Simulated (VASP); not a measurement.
KNbO3: relaxation of cell and atoms with AM05

KNbO3:

```xyz
5
Lattice="4.0292 0.0000 0.0000 0.0000 4.0292 0.0000 0.0000 0.0000 4.0292" Properties=species:S:1:pos:R:3 pbc="T T T"
Nb    2.0146    2.0146    2.0146
K     0.0000    0.0000    0.0000
O     2.0146    2.0146    0.0000
O     2.0146    0.0000    2.0146
O     0.0000    2.0146    2.0146
```

Measurements of this composition are mostly on another form, of space group No. 38.

| Item | Value |
| --- | --- |
| Program | VASP 6.6.1 |
| Task | relaxation of cell and atoms |
| Functional | AM05 |
| Potentials or basis | VASP PAW PBE potentials, release 64 (Nb_sv, K_sv, O) |
| Cutoff | 600 eV |
| k mesh | 5 × 5 × 5 |
| Occupations | fermi-dirac, width 0.05 eV |
| Spin | no spin polarisation |
| Further INCAR settings | ALGO = Normal; EDIFF = 1e-07; IBRION = 2; EDIFFG = -0.005; NSW = 40; ISIF = 3 |

| Quantity | Value |
| --- | --- |
| Relaxed volume | 12.70 Å³/atom |
| Relaxed cell | a = 3.990 Å, b = 3.990 Å, c = 3.990 Å, α = 90.00°, β = 90.00°, γ = 90.00° |
| Space group after relaxing (to 0.05 Å) | Pm-3m (No. 221) |
| Energy gained by relaxing | 6.4 meV/atom |
| Ionic steps | 3 |
| Pressure after relaxing | 0.0 GPa |
| Band gap on the k mesh | 1.62 eV, indirect (least direct gap 2.16 eV) |

Step by step:
```csv
step,energy change (eV),largest force (eV/Å),pressure (GPa),volume (Å³)
1,0.0000,0.0000,-5.19,65.41
2,0.0072,0.0000,6.43,61.48
3,-0.0319,0.0000,-0.03,63.50
```

Final structure:
```yaml
crystal:
  lattice:
    - [3.98962, 0.00000, 0.00000]
    - [0.00000, 3.98962, 0.00000]
    - [0.00000, 0.00000, 3.98962]
  atoms:
    - { symbol: Nb, position: [0.50000, 0.50000, 0.50000] }
    - { symbol: K, position: [0.00000, 0.00000, 0.00000] }
    - { symbol: O, position: [0.50000, 0.50000, 0.00000] }
    - { symbol: O, position: [0.50000, 0.00000, 0.50000] }
    - { symbol: O, position: [0.00000, 0.50000, 0.50000] }
```

Levels at points of the mesh, in eV from the valence-band top:
```tsv
k point	band 16	band 17	band 18	band 19	band 20	band 21	band 22	band 23	band 24
(0.00, 0.00, 0.00)	-0.97	-0.97	-0.54	-0.54	-0.54	1.62	1.62	1.62	5.58
```

It took 48 s on 1 thread of Intel(R) Xeon(R) Platinum 8488C (Sapphire Rapids), with other jobs on the host, peak memory 0.19 GiB.

Caveat: the PAW data sets were made with another functional, which shifts forces and pressure a little; an odd mesh through Γ misses points on the zone boundary, where band edges often lie. AM05 gaps usually lie below the measured ones, often by a third to a half.
